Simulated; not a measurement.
# LaSb: energy and pressure over a range of volumes

How stiff is LaSb, and at what volume does the pressure vanish? The cell is scaled evenly, atoms carried along, and solved with LAPW, PAW and all-electron datasets made for the crystal.

Method: DFT r²SCAN, scalar-relativistic.

**Experimental background.**

Shubnikov–de Haas oscillations in single crystals grown from tin flux give the extremal areas of the Fermi surface. For the field along [001], the two lowest frequencies are 210.4 and 430.8 T at 1.8 K [1]. A second study, at 2.5 K, finds 212 T for the electron pocket at X and 430 T for the smaller hole pocket at Γ, the latter from a fit to the angle dependence [2]. The two sets agree to within 1%. A similar fit gives the larger hole pocket a minimum of 890 T, for the field along [011] [2]. Spin–orbit coupling splits the Sb 5p states at Γ by several tenths of an eV, so a calculation must include it before its hole pockets are compared with these frequencies.

Soft-x-ray photoemission at 40 K, on a Bridgman crystal cleaved along (100), places the bottom of the La 5d conduction band at X 0.25–0.3 eV below the Fermi level, and the nearly flat top Sb 5p band there at about 0.5 eV [3]. The source concludes that these bands do not cross. In normal-emission spectra presumed to be of LaSb, a valence band disperses from about 0.5 eV near Γ to about 2.5 eV midway between Γ and X, and returns towards 2 eV near X [3]. Raman spectra at 5 K show a broad peak near 18 meV, assigned to phonons because CeSb shows it too [4]. Since first-order Raman scattering is forbidden in ideal rock salt, this peak is better compared with a phonon density of states than with a zone-centre mode.

Sources

[1] "Presence of Exotic Electronic Surface States in LaBi and LaSb" (2016, arXiv:1607.04178)
[2] "Separation of Electron and Hole Dynamics in the Semimetal LaSb" (2017, arXiv:1708.05416)
[3] "Three-dimensional band structure of LaSb and CeSb:Absence of band inversion" (2017, arXiv:1707.05100)
[4] "Multipole polaron in the devil's staircase of CeSb" (2021, arXiv:2105.11772)

The runs below aren't set against these values.

### Step 1. The starting structure

The structure is cubic, space group Fm-3m (No. 225). Conventional cell: a = 6.562 Å, b = 6.562 Å, c = 6.562 Å, α = 90.00°, β = 90.00°, γ = 90.00°. Around La (site symmetry m-3m) lie 6 Sb at 3.28 Å. Sb (site symmetry m-3m) has 6 La at 3.28 Å as nearest neighbours.

As a file:

```
CELL_PARAMETERS angstrom
0.00000 3.28119 3.28119
3.28119 0.00000 3.28119
3.28119 3.28119 0.00000
ATOMIC_POSITIONS crystal
La 0.00000 0.00000 0.00000
Sb 0.50000 0.50000 0.50000
```

Structure from a Materials Project entry, not relaxed further.

Atoms are numbered in the order of the input: La1, Sb2.

### Step 2. Volume × 0.9405, LAPW

Contents of input.yaml:

```yaml
crystal:
  lattice:
    - [0.0, 3.2147772436, 3.2147772436]
    - [3.2147772436, 0.0, 3.2147772436]
    - [3.2147772436, 3.2147772436, 0.0]
  atoms:
    - { symbol: La, position: [0.0, 0.0, 0.0] }
    - { symbol: Sb, position: [0.5, 0.5, 0.5] }
kpoints:
  mp_grid: { grid: [9, 9, 9] }
scf:
  occupations: { method: fermi_dirac, width: 0.05 }
hamiltonian:
  xc: r2scan
  pseudopotentials: { kind: all_electron, lapw: { basis_error: 0.00025 } }
output:
  forces: true
  stress: true
  eigenvalues: true
```

Run with:

```sh
$ dft run input.yaml --threads 1 --pin off --max-ram 2048MiB --backend cpu --events-out ev --progress --plain --runs-dir out
```

The log of the run, shortened:

```text
LAPW: plane waves up to 7.133 Å⁻¹, error target 2.5e-4 eV per atom; small_component_spin mean_spin; Sb in spheres of 1.646 Å, 23 of its electrons in bands, Dirac shells []; La in spheres of 1.569 Å, 29 of its electrons in bands, Dirac shells []
[...]
Pseudopotentials: kind: all_electron
Pseudopotential: La, LAPW, valence charge 29, Koelling and Harmon's equation, gaussian nucleus
Pseudopotential: Sb, LAPW, valence charge 23, Koelling and Harmon's equation, gaussian nucleus
Functional definition: r2SCAN
[...]
Crystal: 2 atoms, lattice volume = 66.448 Å³
Basis set: ecut = 193.83031763588838 eV, 411 PW (Γ), exchange–correlation at level 3
Bands: 32, of which v1, the nominal top of the filled ones, is band 26 counted from 1 (25 counted from 0)
Symmetry: 48 space group operations
Space group: Fm-3m (ITA 225), of the structure as read, at distance tolerance 4.1e-5 Å
k-points: 35 of 729
[...]
SCF iter   1: F=—  HF=-407532.281325 eV  |F-HF|=—  |Δ(HF+E_count)|=         —  Δρ=1.74e-2  dr2=4.50e-1  dr2_τ=2.18e-2  ethr=8.67e-4  ⟨swp⟩=2.1  Hψ=7091  notcnv=0
[...]
the basis was enlarged: its passes take 5.0 MiB over the memory plan, 1 of 1 planned eigensolver slots
[...]
the estimated basis errors exceed what lapw.basis_error allows. The state is to be solved again on a larger basis, with plane waves up to 245.377 eV (193.830 eV so far)
[...]
the basis was enlarged: its passes take 2.0 MiB over the memory plan, 1 of 1 planned eigensolver slots
[...]
SCF iter   2: F=-407532.454302 eV  HF=-407532.454299 eV  |F-HF|=2.44e-6  |Δ(HF+E_count)|=   6.95e-6  Δρ=1.53e-5  dr2=1.35e-8  dr2_τ=2.76e-8  ethr=1.56e-10  ⟨swp⟩=3.0  Hψ=3906  notcnv=0
[...]
the run goes on from the SCF that solved its state again
SCF converged after 9 iterations
Free energy (F): -407532.454302 eV
[...]
E sigma→0 (E₀):  -407532.453573 eV
Entropy (-TS):   -0.001457 eV (-0.728 meV/atom)
Fermi energy:    12.871764 eV
[...]
--- Forces (eV/Å), atoms counted from 1 ---
  atom   1  La    -0.00000000     0.00000000     0.00000000
  atom   2  Sb     0.00000000    -0.00000000     0.00000000
[...]
--- Stress (GPa, compression-positive) ---
        3.867385      -0.000000       0.000000
       -0.000000       3.867385      -0.000000
        0.000000      -0.000000       3.867385
  P = ⅓ Tr σ = 3.8674 GPa (38.674 kbar)
--- Band table (eV; the first three rows and the last of 35) ---
[...]
```

It took 33 s on 1 thread of Arm Neoverse V1, shared host.

In short: pressure 3.87 GPa; no gap.

### Step 3. Volume × 0.9405, PAW

Edit input.yaml of step 2 so:

```diff
@@ -14,3 +14,3 @@
   xc: r2scan
-  pseudopotentials: { kind: all_electron, lapw: { basis_error: 0.00025 } }
+  pseudopotentials: { kind: paw }
 output:
@@ -19 +19,2 @@
   eigenvalues: true
+  efg: { contact_densities: true }
```

Run with:

```sh
$ dft run input.yaml --threads 1 --pin off --max-ram 2048MiB --backend cpu --events-out ev --progress --plain --runs-dir out
```

The log of the run, shortened:

```text
Sb, La: output.efg is read without spin–orbit coupling, which moves field gradients at and beside such atoms by some per cent and up to a factor of two; PAW files take it under magnetization.noncollinear and magnetization.spin_orbit
[...]
Pseudopotentials: kind: paw
Pseudopotential: La, paw, valence charge 11, recommended cutoff 500 eV (meta_gga)
Pseudopotential: Sb, paw, valence charge 15, recommended cutoff 500 eV (meta_gga)
[... 1 set-up line as earlier in the session ...]
[...]
Crystal: 2 atoms, lattice volume = 66.448 Å³
Basis set: ecut = 500 eV, 1687 PW (Γ), exchange–correlation on 144×144×144 points (64 copies of the dense FFT grid, shifted against one another)
Bands: 17, of which v1, the nominal top of the filled ones, is band 13 counted from 1 (12 counted from 0)
[... 2 set-up lines as earlier in the session ...]
[...]
  atom   1  La    -0.00000000     0.00000000    -0.00000000
  atom   2  Sb     0.00000000    -0.00000000     0.00000000
[...]
--- Stress (GPa, compression-positive) ---
        3.847236      -0.000000      -0.000000
       -0.000000       3.847236      -0.000000
        0.000000       0.000000       3.847236
  P = ⅓ Tr σ = 3.8472 GPa (38.472 kbar)
--- PAW observables at the nuclei: V_zz in 10²¹ V/m², potentials from the cell's mean, atoms counted from 1 ---
  atom   1  La V_zz =    -0.000000   η = 0.0000   by run symmetry: forbidden
            electrostatic potential = -9874.384935 V   contact ρ = 2245796.466061 e/Å³
  atom   2  Sb V_zz =    +0.000000   η = 0.0000   by run symmetry: forbidden
            electrostatic potential = -8412.094231 V   contact ρ = 1349210.598282 e/Å³
--- Band table (eV; the first three rows and the last of 35) ---
  k-point 0: bands = ["-23.5661", "-18.3356", "-18.3356", "-18.3018", "-18.3018", "-18.3018", "-6.7652", "-6.7652", "-6.7652", "0.5947", "10.1732", "10.1732", "10.1732", "11.4822", "11.4822", "11.4822", "12.1411"]
[...]
```

It took 11 s on 1 thread of Arm Neoverse V1, shared host.

Read from it: pressure 3.85 GPa; no gap.

### Step 4. Volume × 0.9405, crystal datasets

Edit input.yaml of step 3 so:

```diff
@@ -14,3 +14,3 @@
   xc: r2scan
-  pseudopotentials: { kind: paw }
+  pseudopotentials: { kind: all_electron, datasets: crystal }
 output:
```

Run with:

```sh
$ dft run input.yaml --threads 1 --pin off --max-ram 2048MiB --backend cpu --events-out ev --progress --plain --runs-dir out
```

The log of the run, shortened:

```text
[...]
Sb, La: output.efg is read without spin–orbit coupling, which moves field gradients at and beside such atoms by some per cent and up to a factor of two; PAW files take it under magnetization.noncollinear and magnetization.spin_orbit
[...]
[... 1 set-up line as earlier in the session ...]
Pseudopotential: La, paw, valence charge 11, recommended cutoff 260 eV (normal), Koelling and Harmon's equation, gaussian nucleus
Pseudopotential: Sb, paw, valence charge 15, recommended cutoff 260 eV (normal), Koelling and Harmon's equation, gaussian nucleus
[... 1 set-up line as earlier in the session ...]
[...]
Crystal: 2 atoms, lattice volume = 66.448 Å³
Basis set: ecut = 260 eV, 609 PW (Γ), exchange–correlation on 96×96×96 points (27 copies of the dense FFT grid, shifted against one another)
Bands: 17, of which v1, the nominal top of the filled ones, is band 13 counted from 1 (12 counted from 0)
[...]
--- Forces (eV/Å), atoms counted from 1 ---
  atom   1  La    -0.00000000     0.00000000    -0.00000000
  atom   2  Sb     0.00000000    -0.00000000    -0.00000000
[...]
--- Stress (GPa, compression-positive) ---
        3.869405      -0.000000      -0.000000
       -0.000000       3.869405       0.000000
       -0.000000       0.000000       3.869405
  P = ⅓ Tr σ = 3.8694 GPa (38.694 kbar)
--- PAW observables at the nuclei: V_zz in 10²¹ V/m², potentials from the cell's mean, atoms counted from 1 ---
  atom   1  La V_zz =    -0.000000   η = 0.0000   by run symmetry: forbidden
            electrostatic potential = -9875.031500 V   contact ρ = 2242693.170161 e/Å³
  atom   2  Sb V_zz =    -0.000000   η = 0.0000   by run symmetry: forbidden
            electrostatic potential = -8412.041364 V   contact ρ = 1347661.542793 e/Å³
--- Band table (eV; the first three rows and the last of 35) ---
  k-point 0: bands = ["-20.6741", "-15.4677", "-15.4677", "-15.4344", "-15.4344", "-15.4344", "-3.8764", "-3.8764", "-3.8764", "3.4817", "13.0644", "13.0644", "13.0644", "14.3673", "14.3673"]
[...]
```

It took 15 s on 1 thread of Arm Neoverse V1, shared host.

This run gives: pressure 3.87 GPa; no gap.

### Step 5. Volume × 0.98, LAPW

Contents of input.yaml:

```yaml
crystal:
  lattice:
    - [0.0, 3.2591672229, 3.2591672229]
    - [3.2591672229, 0.0, 3.2591672229]
    - [3.2591672229, 3.2591672229, 0.0]
  atoms:
    - { symbol: La, position: [0.0, 0.0, 0.0] }
    - { symbol: Sb, position: [0.5, 0.5, 0.5] }
kpoints:
  mp_grid: { grid: [9, 9, 9] }
scf:
  occupations: { method: fermi_dirac, width: 0.05 }
hamiltonian:
  xc: r2scan
  pseudopotentials: { kind: all_electron, lapw: { basis_error: 0.00025 } }
output:
  forces: true
  stress: true
  eigenvalues: true
```

Run with:

```sh
$ dft run input.yaml --threads 1 --pin off --max-ram 2048MiB --backend cpu --events-out ev --progress --plain --runs-dir out
```

The log of the run, shortened:

```text
LAPW: plane waves up to 7.020 Å⁻¹, error target 2.5e-4 eV per atom; small_component_spin mean_spin; Sb in spheres of 1.665 Å, 23 of its electrons in bands, Dirac shells []; La in spheres of 1.594 Å, 29 of its electrons in bands, Dirac shells []
[...]
[... 4 set-up lines as earlier in the session ...]
[...]
Crystal: 2 atoms, lattice volume = 69.239 Å³
Basis set: ecut = 187.75309743891748 eV, 411 PW (Γ), exchange–correlation at level 3
Bands: 32, of which v1, the nominal top of the filled ones, is band 26 counted from 1 (25 counted from 0)
[... 2 set-up lines as earlier in the session ...]
k-points: 35 of 729
[...]
the basis was enlarged: its passes take 2.0 MiB over the memory plan, 1 of 1 planned eigensolver slots
[...]
SCF iter   2: F=-407532.497635 eV  HF=-407532.497633 eV  |F-HF|=2.13e-6  |Δ(HF+E_count)|=   6.10e-6  Δρ=1.38e-5  dr2=1.28e-8  dr2_τ=2.69e-8  ethr=1.51e-10  ⟨swp⟩=3.0  Hψ=3909  notcnv=0
[...]
the run goes on from the SCF that solved its state again
SCF converged after 9 iterations
Free energy (F): -407532.497635 eV
[...]
E sigma→0 (E₀):  -407532.496978 eV
Entropy (-TS):   -0.001314 eV (-0.657 meV/atom)
Fermi energy:    12.265794 eV
[...]
--- Forces (eV/Å), atoms counted from 1 ---
  atom   1  La    -0.00000000     0.00000000    -0.00000000
  atom   2  Sb     0.00000000     0.00000000    -0.00000000
[...]
--- Stress (GPa, compression-positive) ---
        1.198321       0.000000       0.000000
        0.000000       1.198321       0.000000
        0.000000       0.000000       1.198321
  P = ⅓ Tr σ = 1.1983 GPa (11.983 kbar)
--- Band table (eV; the first three rows and the last of 35) ---
[...]
```

It took 33 s on 1 thread of Arm Neoverse V1, shared host.

Result: pressure 1.20 GPa; no gap.

### Step 6. Volume × 0.98, PAW

Edit input.yaml of step 5 so:

```diff
@@ -14,3 +14,3 @@
   xc: r2scan
-  pseudopotentials: { kind: all_electron, lapw: { basis_error: 0.00025 } }
+  pseudopotentials: { kind: paw }
 output:
@@ -19 +19,2 @@
   eigenvalues: true
+  efg: { contact_densities: true }
```

Run with:

```sh
$ dft run input.yaml --threads 1 --pin off --max-ram 2048MiB --backend cpu --events-out ev --progress --plain --runs-dir out
```

The log of the run, shortened:

```text
Sb, La: output.efg is read without spin–orbit coupling, which moves field gradients at and beside such atoms by some per cent and up to a factor of two; PAW files take it under magnetization.noncollinear and magnetization.spin_orbit
[...]
[... 4 set-up lines as earlier in the session ...]
[...]
Crystal: 2 atoms, lattice volume = 69.239 Å³
Basis set: ecut = 500 eV, 1807 PW (Γ), exchange–correlation on 144×144×144 points (64 copies of the dense FFT grid, shifted against one another)
Bands: 17, of which v1, the nominal top of the filled ones, is band 13 counted from 1 (12 counted from 0)
[... 2 set-up lines as earlier in the session ...]
[...]
  atom   1  La    -0.00000000     0.00000000     0.00000000
  atom   2  Sb     0.00000000     0.00000000     0.00000000
[...]
--- Stress (GPa, compression-positive) ---
        1.182098      -0.000000      -0.000000
        0.000000       1.182098       0.000000
        0.000000      -0.000000       1.182098
  P = ⅓ Tr σ = 1.1821 GPa (11.821 kbar)
--- PAW observables at the nuclei: V_zz in 10²¹ V/m², potentials from the cell's mean, atoms counted from 1 ---
  atom   1  La V_zz =    +0.000000   η = 0.0000   by run symmetry: forbidden
            electrostatic potential = -9873.534799 V   contact ρ = 2245795.758095 e/Å³
  atom   2  Sb V_zz =    +0.000000   η = 0.0000   by run symmetry: forbidden
            electrostatic potential = -8411.456292 V   contact ρ = 1349209.645937 e/Å³
--- Band table (eV; the first three rows and the last of 35) ---
  k-point 0: bands = ["-24.2295", "-18.8251", "-18.8251", "-18.7947", "-18.7947", "-18.7947", "-7.4150", "-7.4150", "-7.4150", "0.1906", "9.6296", "9.6296", "9.6296", "10.9700", "10.9700", "10.9700", "11.5705"]
[...]
```

It took 12 s on 1 thread of Arm Neoverse V1, shared host.

This run gives: pressure 1.18 GPa; no gap.

### Step 7. Volume × 1.02, LAPW

Contents of input.yaml:

```yaml
crystal:
  lattice:
    - [0.0, 3.3029196548, 3.3029196548]
    - [3.3029196548, 0.0, 3.3029196548]
    - [3.3029196548, 3.3029196548, 0.0]
  atoms:
    - { symbol: La, position: [0.0, 0.0, 0.0] }
    - { symbol: Sb, position: [0.5, 0.5, 0.5] }
kpoints:
  mp_grid: { grid: [9, 9, 9] }
scf:
  occupations: { method: fermi_dirac, width: 0.05 }
hamiltonian:
  xc: r2scan
  pseudopotentials: { kind: all_electron, lapw: { basis_error: 0.00025 } }
output:
  forces: true
  stress: true
  eigenvalues: true
```

Run with:

```sh
$ dft run input.yaml --threads 1 --pin off --max-ram 2048MiB --backend cpu --events-out ev --progress --plain --runs-dir out
```

The log of the run, shortened:

```text
LAPW: plane waves up to 6.913 Å⁻¹, error target 2.5e-4 eV per atom; small_component_spin mean_spin; Sb in spheres of 1.684 Å, 23 of its electrons in bands, Dirac shells []; La in spheres of 1.619 Å, 29 of its electrons in bands, Dirac shells []
[...]
[... 4 set-up lines as earlier in the session ...]
[...]
Crystal: 2 atoms, lattice volume = 72.065 Å³
Basis set: ecut = 182.06899152745547 eV, 411 PW (Γ), exchange–correlation at level 3
Bands: 32, of which v1, the nominal top of the filled ones, is band 26 counted from 1 (25 counted from 0)
[... 1 set-up line as earlier in the session ...]
Space group: Fm-3m (ITA 225), of the structure as read, at distance tolerance 4.2e-5 Å
k-points: 35 of 729
[...]
the basis was enlarged: its passes take 4.8 MiB over the memory plan, 1 of 1 planned eigensolver slots
[...]
SCF iter   2: F=-407532.498586 eV  HF=-407532.498585 eV  |F-HF|=1.86e-6  |Δ(HF+E_count)|=   5.10e-6  Δρ=1.36e-5  dr2=2.02e-8  dr2_τ=1.62e-8  ethr=1.26e-10  ⟨swp⟩=3.0  Hψ=3918  notcnv=0
[...]
the run goes on from the SCF that solved its state again
SCF converged after 9 iterations
Free energy (F): -407532.498586 eV
[...]
E sigma→0 (E₀):  -407532.498014 eV
Entropy (-TS):   -0.001145 eV (-0.572 meV/atom)
Fermi energy:    11.711643 eV
[...]
--- Forces (eV/Å), atoms counted from 1 ---
  atom   1  La    -0.00000000     0.00000000     0.00000000
  atom   2  Sb     0.00000000     0.00000000    -0.00000000
[...]
--- Stress (GPa, compression-positive) ---
       -1.014894       0.000000      -0.000000
        0.000000      -1.014894      -0.000000
       -0.000000      -0.000000      -1.014894
  P = ⅓ Tr σ = -1.0149 GPa (-10.149 kbar)
--- Band table (eV; the first three rows and the last of 35) ---
[...]
```

It took 32 s on 1 thread of Arm Neoverse V1, shared host.

Result: pressure -1.01 GPa; no gap.

### Step 8. Volume × 1.02, PAW

Edit input.yaml of step 7 so:

```diff
@@ -14,3 +14,3 @@
   xc: r2scan
-  pseudopotentials: { kind: all_electron, lapw: { basis_error: 0.00025 } }
+  pseudopotentials: { kind: paw }
 output:
@@ -19 +19,6 @@
   eigenvalues: true
+  efg: { contact_densities: true }
+  write_density: true
+  write_potential: true
+  elf: true
+  volumetric_format: npy
```

Run with:

```sh
$ dft run input.yaml --threads 1 --pin off --max-ram 2048MiB --backend cpu --events-out ev --progress --plain --runs-dir out
```

The log of the run, shortened:

```text
Sb, La: output.efg is read without spin–orbit coupling, which moves field gradients at and beside such atoms by some per cent and up to a factor of two; PAW files take it under magnetization.noncollinear and magnetization.spin_orbit
[...]
[... 4 set-up lines as earlier in the session ...]
[...]
Crystal: 2 atoms, lattice volume = 72.065 Å³
Basis set: ecut = 500 eV, 1837 PW (Γ), exchange–correlation on 144×144×144 points (64 copies of the dense FFT grid, shifted against one another)
Bands: 17, of which v1, the nominal top of the filled ones, is band 13 counted from 1 (12 counted from 0)
[... 2 set-up lines as earlier in the session ...]
[...]
  atom   1  La    -0.00000000    -0.00000000     0.00000000
  atom   2  Sb     0.00000000    -0.00000000    -0.00000000
[...]
--- Stress (GPa, compression-positive) ---
       -1.028235      -0.000000       0.000000
        0.000000      -1.028235       0.000000
        0.000000      -0.000000      -1.028235
  P = ⅓ Tr σ = -1.0282 GPa (-10.282 kbar)
--- PAW observables at the nuclei: V_zz in 10²¹ V/m², potentials from the cell's mean, atoms counted from 1 ---
  atom   1  La V_zz =    +0.000000   η = 0.0000   by run symmetry: forbidden
            electrostatic potential = -9872.738545 V   contact ρ = 2245795.047303 e/Å³
  atom   2  Sb V_zz =    +0.000000   η = 0.0000   by run symmetry: forbidden
            electrostatic potential = -8410.855639 V   contact ρ = 1349209.092654 e/Å³
--- Band table (eV; the first three rows and the last of 35) ---
  k-point 0: bands = ["-24.8577", "-19.2882", "-19.2882", "-19.2608", "-19.2608", "-19.2608", "-8.0301", "-8.0301", "-8.0301", "-0.1853", "9.1210", "9.1210", "9.1210", "10.4869", "10.4869", "10.4869", "11.0337"]
[...]
```

It took 13 s on 1 thread of Arm Neoverse V1, shared host.

Result: pressure -1.03 GPa; no gap.

(Part 1 of 2 ends here.)
